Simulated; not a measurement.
Debugging a calculation of Ti2Co

Someone meant to compute Ti2Co with PBEsol, plane waves and PAW and wrote this input.

```yaml
crystal:
  lattice:
    - [0.0, 3.365, 3.365]
    - [3.365, 0.0, 3.365]
    - [3.365, 3.365, 0.0]
  atoms:
    - { symbol: Ti, position: [0.125, 0.125, 0.125] }
    - { symbol: Ti, position: [0.625, 0.125, 0.125] }
    - { symbol: Ti, position: [0.75, 0.75, 0.75] }
    - { symbol: Ti, position: [0.125, 0.625, 0.125] }
    - { symbol: Co, position: [0.5, 0.5, 0.5], spin: 0.59 }
    - { symbol: Co, position: [0.125, 0.125, 0.625], spin: 0.59 }
basis:
  ecutwfc: 420
kpoints:
  mp_grid: { grid: [10, 10, 10] }
hamiltonian:
  xc: pbesol
scf:
  occupations: { method: gaussian, width: 0.1 }
  max_iter: 56
output:
  forces: true
  stress: true
  eigenvalues: true
  populations: true
magnetization:
  spin_polarized: true
```

Command:

```bash
dft run input.yaml --threads 1 --pin off --max-ram 2560MiB --backend cpu --events-out ev --progress --plain --runs-dir out
```

The program printed (HF is the Harris–Foulkes energy, dr2 the density residual in eV):

```text
PAW frozen core: Ti, regenerated for the run's functional, and the local potential with it (the file was generated under x = pbe(κ = 0.804, μ = 0.2195), c = pbe(β = 0.0667))
PAW frozen core: Co, regenerated for the run's functional, and the local potential with it (the file was generated under x = pbe(κ = 0.804, μ = 0.2195), c = pbe(β = 0.0667))
Initial density: superposition of atomic densities
Starting moments: Σ|m| = 1.18 μB on 2 of 6 sites
SCF iter   1: HF=-20083.301052 eV  Δρ=8.18e-2 (↑8.18e-2 ↓7.91e-2) dr2=2.16e1  dr2_m=1.47e-1  M=0.831 μB ∫|m|=1.175 μB
spin=Collinear: Kerker preconditioning applied to the charge; magnetization (m = ρ↑ − ρ↓) channel mixes plain (no charge-response kernel on spin).
SCF iter   2: HF=-20078.647995 eV  Δρ=3.20e-2 (↑2.60e-2 ↓3.20e-2) dr2=2.51e0  dr2_m=1.84e-1  M=0.597 μB ∫|m|=0.953 μB
SCF iter   3: HF=-20079.241879 eV  Δρ=2.51e-2 (↑1.74e-2 ↓2.51e-2) dr2=8.54e-1  dr2_m=1.38e-1  M=0.476 μB ∫|m|=0.815 μB
SCF iter   4: HF=-20080.050914 eV  Δρ=3.67e-2 (↑1.62e-2 ↓3.67e-2) dr2=2.14e0  dr2_m=1.01e-1  M=0.265 μB ∫|m|=0.551 μB
   ...
SCF 1 converged in 19 iterations: F = -20080.525421 eV  dr2 = 8.07e-9
Starting moments: Σ|m| = 14 μB on 6 of 6 sites
spin=Collinear: Kerker preconditioning applied to the charge; magnetization (m = ρ↑ − ρ↓) channel mixes plain (no charge-response kernel on spin).
SCF iter  28: F=-20080.525421 eV  HF=-20080.525421 eV  Δρ=1.31e-6 (↑1.31e-6 ↓1.28e-6) dr2=3.66e-9  dr2_m=2.84e-10  M=-0.000 μB ∫|m|=0.000 μB
SCF iter  29: F=-20080.525421 eV  HF=-20080.525421 eV  Δρ=1.08e-6 (↑1.00e-6 ↓1.08e-6) dr2=2.37e-9  dr2_m=1.85e-10  M=-0.000 μB ∫|m|=0.000 μB
SCF iter  30: F=-20080.525421 eV  HF=-20080.525421 eV  Δρ=5.11e-7 (↑3.98e-7 ↓5.11e-7) dr2=3.28e-10  dr2_m=6.60e-11  M=-0.000 μB ∫|m|=0.000 μB
SCF 2 converged in 30 iterations: F = -20080.525421 eV  dr2 = 3.28e-10
WARN: the starting moments were not kept: the SCF closed with an absolute magnetisation of 5.1e-5 μB, where they sum to 1.18 μB in size (2 sites). That is at most 0.1 of that sum. Measured as dr2_m measures the in/out step, that magnetisation stands 8.5e-10 eV from none, at or under the dr2_threshold of 1.0e-7 eV: it is no larger than a step whose dr2_m would equal this threshold. The system may hold no moment …
SCF converged after 19 iterations
Magnetization: 0.0000 μB (41.0000 up, 41.0000 down)
Absolute magnetization: 0.0001 μB (∫|ρ↑−ρ↓|, with the PAW one-centre terms)
Per-site moments (μB) at R_I (Å): [(5.0682e-6, 0.9815), (5.0682e-6, 0.9815), (-8.7802e-6, 1.1509), (5.0682e-6, 0.9815), (1.6485e-5, 1.1509), (2.6841e-6, 0.9815)]
Free energy (F): -20080.525421 eV
E sigma→0 (E₀):  -20080.508506 eV
Entropy (-TS):   -0.033831 eV (-5.638 meV/atom)
Fermi energy:    17.455775 eV
--- Forces (eV/Å), atoms counted from 1 ---
  atom   1  Ti     0.00149059     0.00149059    -0.12754438
  atom   2  Ti     0.00149059     0.12754438    -0.00149059
  atom   3  Ti    -0.59430080    -0.59430080     0.59430080
  atom   4  Ti     0.12754438     0.00149059    -0.00149059
  atom   5  Co     0.10109183     0.10109183    -0.10109183
  atom   6  Co     0.36267975     0.36267975    -0.36267975
--- Stress (GPa, compression-positive) ---
       18.764222      -4.433705       4.433705
       -4.433705      18.764222       4.433705
        4.433705       4.433705      18.764222
  P = ⅓ Tr σ = 18.7642 GPa (187.642 kbar)
```

Problem. The run converged, but its numbers aren't those of the intended crystal and state. Why?

Solution. The fault is two atoms' positions swapped. Two unlike atoms sit on each other's sites. The cure is the atoms on their own sites.

The change to the input (which also takes the iteration limit of the reference run):

```diff
 crystal:
   atoms:
-    - { symbol: Ti, position: [0.75, 0.75, 0.75] }
+    - { symbol: Ti, position: [0.125, 0.125, 0.625] }
-    - { symbol: Co, position: [0.5, 0.5, 0.5], spin: 0.59 }
-    - { symbol: Co, position: [0.125, 0.125, 0.625], spin: 0.59 }
+    - { symbol: Co, position: [0.5, 0.5, 0.5], spin: 0.65 }
+    - { symbol: Co, position: [0.75, 0.75, 0.75], spin: 0.65 }
 scf:
-  max_iter: 56
```

With the mended input the run converges and gives a pressure of 15.99 GPa, site moments (μB) Co +0.54 (×2). The faulty run's energy lay 321 meV per atom lower. The faulty run also carried warnings: seeded moment not kept.

Time of the mended run: 56 s on 1 thread of Intel(R) Xeon(R) Processor @ 2.70GHz, on a shared host, peak memory 0.61 GiB.